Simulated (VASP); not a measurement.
# NbH2 (Fm-3m) in VASP: notebook

Runs on NbH2. Level: PBE. Tasks: single point.

Program: VASP 6.6.1. These are calculated values, not measurements. Logs are shortened: lines on timing, memory, paths and dates and some standing lists are left out, and cuts for length are marked.

## 1. The crystal as given

Symmetry: Fm-3m, No. 225, cubic system. Conventional cell: a = 4.563 Å, b = 4.563 Å, c = 4.563 Å, α = 90.00°, β = 90.00°, γ = 90.00°. Around Nb (site symmetry m-3m) lie 8 H at 1.98 Å. H (site symmetry -43m) has 4 Nb at 1.98 Å as nearest neighbours.

## 2. Single point, PBE

Contents of INCAR:

```
SYSTEM = NbH2
PREC     = Accurate       ! precision mode
ENCUT    = 900            ! plane-wave cutoff, eV
EDIFF    = 1E-8           ! SCF threshold, eV
ISMEAR   = 1              ! smearing method
SIGMA    = 0.1            ! smearing width, eV
LREAL    = .FALSE.        ! projectors in reciprocal space
LASPH    = .TRUE.         ! aspherical terms in the spheres
NELM     = 100            ! most SCF steps
ALGO     = Normal         ! electronic algorithm
ISIF     = 2              ! what is computed and relaxed
LWAVE    = .FALSE.        ! write WAVECAR
LCHARG   = .FALSE.        ! write CHGCAR
GGA      = PE             ! functional
ADDGRID  = .FALSE.
```

Contents of KPOINTS:

```
Automatic mesh
0
G
  15 15 15
  0 0 0
```

Contents of POSCAR:

```
NbH2
1.0
    0.0000000000      2.2815000000      2.2815000000
    2.2815000000      0.0000000000      2.2815000000
    2.2815000000      2.2815000000      0.0000000000
Nb H
1 2
Direct
    0.0000000000      0.0000000000      0.0000000000
    0.7500000000      0.7500000000      0.7500000000
    0.2500000000      0.2500000000      0.2500000000
```

Potentials or basis: VASP PAW PBE potentials, release 64 (Nb_sv, H).

Started as:

```bash
$ cat potpaw_PBE.64/Nb_sv/POTCAR potpaw_PBE.64/H/POTCAR > POTCAR
$ mpirun -np 1 vasp_std > vasp.out
```

OUTCAR:

```text
SYSTEM = NbH2
   PREC = Accurate
   ENCUT = 900
   EDIFF = 1E-8
   ISMEAR = 1
   LREAL = .FALSE.
   LASPH = .TRUE.
   NELM = 100
   ISIF = 2
   GGA = PE

 ion  position               nearest neighbor table
   1  0.000  0.000  0.000-
   2  0.750  0.750  0.750-
   3  0.250  0.250  0.250-

  LATTYP: Found a face centered cubic cell.
 ALAT       =     4.5630000000

  Lattice vectors:

 A1 = (   0.0000000000,   2.2815000000,   2.2815000000)
 A2 = (   2.2815000000,   0.0000000000,   2.2815000000)
 A3 = (   2.2815000000,   2.2815000000,   0.0000000000)

Analysis of symmetry for initial positions (statically):
=====================================================================
 Subroutine PRICEL returns:
 Original cell was already a primitive cell.

 Routine SETGRP: Setting up the symmetry group for a
 face centered cubic supercell.

 Subroutine GETGRP returns: Found 48 space group operations
 (whereof 48 operations were pure point group operations)
 out of a pool of 48 trial point group operations.

The static configuration has the point symmetry O_h .

Analysis of symmetry for dynamics (positions and initial velocities):
=====================================================================
 Subroutine PRICEL returns:
 Original cell was already a primitive cell.

 Routine SETGRP: Setting up the symmetry group for a
 face centered cubic supercell.

 Subroutine GETGRP returns: Found 48 space group operations
 (whereof 48 operations were pure point group operations)
 out of a pool of 48 trial point group operations.

The dynamic configuration has the point symmetry O_h .

 Subroutine INISYM returns: Found 48 space group operations
 (whereof 48 operations are pure point group operations),
 and found     1 'primitive' translations

----------------------------------------------------------------------------------------

                                     Primitive cell

  volume of cell :      23.7515

  direct lattice vectors                    reciprocal lattice vectors
     0.000000000  2.281500000  2.281500000    -0.219154065  0.219154065  0.219154065
     2.281500000  0.000000000  2.281500000     0.219154065 -0.219154065  0.219154065
     2.281500000  2.281500000  0.000000000     0.219154065  0.219154065 -0.219154065

  length of vectors
     3.226528243  3.226528243  3.226528243     0.379585976  0.379585976  0.379585976

  position of ions in fractional coordinates (direct lattice)
     0.000000000  0.000000000  0.000000000
     0.750000000  0.750000000  0.750000000
     0.250000000  0.250000000  0.250000000

  ion indices of the primitive-cell ions
   primitive index   ion index
                 1           1
                 2           2
                 3           3

----------------------------------------------------------------------------------------

 KPOINTS: Automatic mesh

Automatic generation of k-mesh.
 Grid dimensions read from file:
 generate k-points for:   15   15   15

 Generating k-lattice:

  Cartesian coordinates                     Fractional coordinates (reciprocal lattice)
    -0.014610271  0.014610271  0.014610271     0.066666667  0.000000000  0.000000000
     0.014610271 -0.014610271  0.014610271     0.000000000  0.066666667  0.000000000
     0.014610271  0.014610271 -0.014610271     0.000000000  0.000000000  0.066666667

  Length of vectors
     0.025305732  0.025305732  0.025305732

  Shift w.r.t. Gamma in fractional coordinates (k-lattice)
     0.000000000  0.000000000  0.000000000

 Subroutine IBZKPT returns following result:
 ===========================================

 Found    120 irreducible k-points:

 Following reciprocal coordinates:
            Coordinates               Weight
  0.000000  0.000000  0.000000      1.000000
  0.066667  0.000000  0.000000      8.000000
  0.133333  0.000000  0.000000      8.000000
  0.200000  0.000000  0.000000      8.000000
  0.266667  0.000000  0.000000      8.000000
  0.333333  0.000000  0.000000      8.000000
[... 16 lines left out ...]
  0.133333  0.133333  0.000000      6.000000
  0.200000  0.133333  0.000000     24.000000
 [... further k-points ...]
   k-points           NKPTS =    120   k-points in BZ     NKDIM =    120   number of bands    NBANDS=     11
   number of dos      NEDOS =    301   number of ions     NIONS =      3
   total plane-waves  NPLWV =  32768
   dimension x,y,z NGX =    32 NGY =   32 NGZ =   32
   dimension x,y,z NGXF=    64 NGYF=   64 NGZF=   64
   ions per type =               1   2
   NGX,Y,Z   is equivalent  to a cutoff of  16.49, 16.49, 16.49 a.u.
   NGXF,Y,Z  is equivalent  to a cutoff of  32.98, 32.98, 32.98 a.u.
 SYSTEM =  NbH2
   PREC   = accura    normal or accurate (medium, high low for compatibility)
   ISTART =      0    job   : 0-new  1-cont  2-samecut
   ICHARG =      2    charge: 1-file 2-atom 10-const
   ISPIN  =      1    spin polarized calculation?
   LNONCOLLINEAR =      F non collinear calculations
   LSORBIT =      F    spin-orbit coupling
   LASPH  =      T    aspherical Exc in radial PAW
   ENCUT  =  900.0 eV  66.15 Ry    8.13 a.u.   7.89  7.89  7.89*2*pi/ulx,y,z
   NELM   =    100;   NELMIN=  2; NELMDL= -5     # of ELM steps
   EDIFF  = 0.1E-07   stopping-criterion for ELM
   LREAL  =      F    real-space projection
   EDIFFG = 0.1E-06   stopping-criterion for IOM
   NSW    =      0    number of steps for IOM
   IBRION =     -1    ionic relax: 0-MD 1-quasi-New 2-CG
   NFREE  =      0    steps in history (QN), initial steepest desc. (CG)
   ISIF   =      2    stress and relaxation
   ISYM   =      2    0-nonsym 1-usesym 2-fastsym
   POTIM  = 0.5000    time-step for ionic-motion
   TEBEG  =    0.0;   TEEND  =   0.0 temperature during run
   PSTRESS=    0.0 pullay stress
   NELECT =      15.0000    total number of electrons
   NUPDOWN=      -1.0000    fix difference up-down
   EMIN   =  10.00;   EMAX   =-10.00  energy-range for DOS
   EFERMI =   0.00;   METHOD = LEGACY
   ISMEAR =     1;   SIGMA  =   0.10  broadening in eV -4-tet -1-fermi 0-gaus
   EFERMI_NEDOS =   21; number of points for ismear=-14 and -15
   IALGO  =     38    algorithm
   IMIX   =      4    mixing-type and parameters
     AMIX     =   0.40;   BMIX     =  1.00
     AMIX_MAG =   1.60;   BMIX_MAG =  1.00
  volume/ion in A,a.u.               =       7.92        53.43
  Fermi-wavevector in a.u.,A,eV,Ry     =   1.404564  2.654241 26.841563  1.972799
  Thomas-Fermi vector in A             =   2.527113
   LORBIT       =      0    0 simple, 1 ext, 2 COOP (PROOUT), +10 PAW based schemes
   GGA     = PE    functional components
   LHFCALC =     F    Hartree Fock is set to
   AEXX    =    0.0000 exact exchange contribution
   IVDW    =     0    specifies the selected vdW correction
   LEPSILON=     F    determine dielectric tensor
   LRPA    =     F    only Hartree local field effects (RPA)
 non-spin polarized calculation
 Methfessel and Paxton  Order N= 1 SIGMA  =   0.10
  energy-cutoff  :      900.00
  volume of cell :       23.75
 maximum number of plane-waves:      1476
   NGX = 15   NGY = 15   NGZ = 15

 number of electron      15.0000000 magnetization

 Free energy of the ion-electron system (eV)
  ---------------------------------------------------
  ext. energy  EPLUGINS =         0.00000000
  ---------------------------------------------------
  free energy    TOTEN  =       -17.72472082 eV

  energy without entropy =      -17.72414024  energy(sigma->0) =      -17.72452729

 E-fermi :   9.9835     XC(G=0): -12.0206

 val. band max:        9.9759948681   @ k =  -0.4667   0.2667   0.1333
 cond. band min:       9.9838154296   @ k =  -0.4000   0.2667   0.0667
 fundamental gap:      0.0078205615
 Fermi energy:         9.9835376264

 k-point     1 :       0.0000    0.0000    0.0000
  band No.  band energies     occupation
      1     -45.4712      2.00000
      2     -21.2409      2.00000
      3     -21.2409      2.00000
      4     -21.2409      2.00000
      5      -0.7376      2.00000
      6       8.6264      2.00000
      7       8.6264      2.00000
      8       8.6264      2.00000
      9       8.7352      2.00000
     10      11.2217     -0.00000
     11      11.2217     -0.00000

 k-point     2 :       0.0667    0.0000    0.0000
  band No.  band energies     occupation
      1     -45.4675      2.00000
      2     -21.2718      2.00000
      3     -21.2446      2.00000
      4     -21.2446      2.00000
      5      -0.6162      2.00000
      6       7.3760      2.00000
      7       8.6886      2.00000
      8       8.6886      2.00000
      9      10.1339     -0.05502
     10      11.1695     -0.00000
     11      11.1695     -0.00000

 k-point     3 :       0.1333    0.0000    0.0000
  band No.  band energies     occupation
      1     -45.4573      2.00000
      2     -21.3583      2.00000
      3     -21.2552      2.00000
      4     -21.2552      2.00000
      5      -0.2698      2.00000
      6       6.2647      2.00000
      7       8.8473      2.00000
      8       8.8473      2.00000
      9      11.0621     -0.00000
     10      11.0621     -0.00000
     11      11.6684     -0.00000
[... 267 lines left out ...]
 k-point    23 :       0.1333    0.1333    0.0000
  band No.  band energies     occupation
      1     -45.4527      2.00000
      2     -21.3592      2.00000
      3     -21.2788      2.00000
      4     -21.2788      2.00000
      5      -0.1012      2.00000
      6       5.8457      2.00000
      7       9.0296      2.00000
      8       9.0296      2.00000
      9      10.4172     -0.00000
     10      11.4414     -0.00000
     11      12.1768      0.00000

 k-point    24 :       0.2000    0.1333    0.0000
  band No.  band energies     occupation
      1     -45.4414      2.00000
      2     -21.4411      2.00000
      3     -21.2981      2.00000
      4     -21.2939      2.00000
      5       0.3022      2.00000
      6       5.1966      2.00000
      7       9.1964      2.00000
      8       9.2441      2.00000
      9      10.1124     -0.06977
     10      11.5416     -0.00000
     11      13.2877      0.00000

 [... further k-points ...]

------------------------ aborting loop because EDIFF is reached ----------------------------------------

  FORCE on cell =-STRESS in cart. coord.  units (eV):
  Direction    XX          YY          ZZ          XY          YZ          ZX
  --------------------------------------------------------------------------------------
  -------------------------------------------------------------------------------------
  Total       -0.1001862     -0.1001862     -0.1001862      0.0000000     -0.0000000      0.0000000
  in kB       -6.7581404     -6.7581404     -6.7581404      0.0000000     -0.0000000      0.0000000
  external PRESSURE =      -6.7581404 kB  Pullay stress =       0.0000000 kB

 VOLUME and BASIS-vectors are now :
 -----------------------------------------------------------------------------
  energy-cutoff  :      900.00
  volume of cell :       23.75
      direct lattice vectors                 reciprocal lattice vectors
     0.000000000  2.281500000  2.281500000    -0.219154065  0.219154065  0.219154065
     2.281500000  0.000000000  2.281500000     0.219154065 -0.219154065  0.219154065
     2.281500000  2.281500000  0.000000000     0.219154065  0.219154065 -0.219154065

 POSITION                                       TOTAL-FORCE (eV/Angst)
 -----------------------------------------------------------------------------------
      0.00000      0.00000      0.00000        -0.000000     -0.000000     -0.000000
      3.42225      3.42225      3.42225         0.000000     -0.000000     -0.000000
      1.14075      1.14075      1.14075         0.000000      0.000000      0.000000
 -----------------------------------------------------------------------------------
    total drift:                                0.000000     -0.000000      0.000000

  FREE ENERGIE OF THE ION-ELECTRON SYSTEM (eV)
  ---------------------------------------------------
  free  energy   TOTEN  =       -17.7247208180 eV

  energy  without entropy=      -17.7241402422  energy(sigma->0) =      -17.72452729
```

Wall time 50 s (1 thread of Intel Xeon Platinum 8259CL at 2.50GHz (Skylake/Cascade Lake), shared host); peak memory 0.23 GiB.

Results:

```yaml
Free_energy: -17.7247 eV
Pressure: -0.7 GPa
Band_gap_on_the_k_mesh: none (metal or under the smearing width)
```

## 3. Single point, PBE

INCAR is that of step 2.

KPOINTS is that of step 2.

Contents of POSCAR:

```
NbH2
1.0
    0.0000000000      2.2815000000      2.2815000000
    2.2815000000      0.0000000000      2.2815000000
    2.2815000000      2.2815000000      0.0000000000
Nb H
1 2
Direct
    0.0024570000     -0.0038000000      0.0209360000
    0.7672060000      0.7617910000      0.7088750000
    0.2412590000      0.2701910000      0.2390720000
```

Potentials or basis: VASP PAW PBE potentials, release 64 (Nb_sv, H).

Started as:

```bash
$ cat potpaw_PBE.64/Nb_sv/POTCAR potpaw_PBE.64/H/POTCAR > POTCAR
$ mpirun -np 1 vasp_std > vasp.out
```

Run time: 13 min. Hardware: 1 thread of Intel Xeon Platinum 8259CL at 2.50GHz (Skylake/Cascade Lake), shared host; peak memory 1.1 GiB.

The run converged. Its results:

```
Free energy            : -17.6266 eV
Pressure               : 0.9 GPa
Largest force          : 1.353 eV/Å
Band gap on the k mesh : none (metal or under the smearing width)
```

Forces on the atoms (eV/Å):
```
Nb  -0.640 -1.017  0.623
H    0.676  0.629 -0.556
H   -0.036  0.388 -0.066
```

Stress tensor (GPa, compression positive):
```
 0.94  2.29 -1.08
 2.29  0.40 -3.57
-1.08 -3.57  1.21
```

Levels at points of the mesh, in eV from the Fermi level:
| k point | band 4 | band 5 | band 6 | band 7 | band 8 | band 9 | band 10 | band 11 |
| --- | --- | --- | --- | --- | --- | --- | --- | --- |
| (0.00, 0.00, 0.00) | -31.20 | -10.69 | -2.41 | -1.34 | -1.31 | -0.09 | 1.24 | 1.24 |
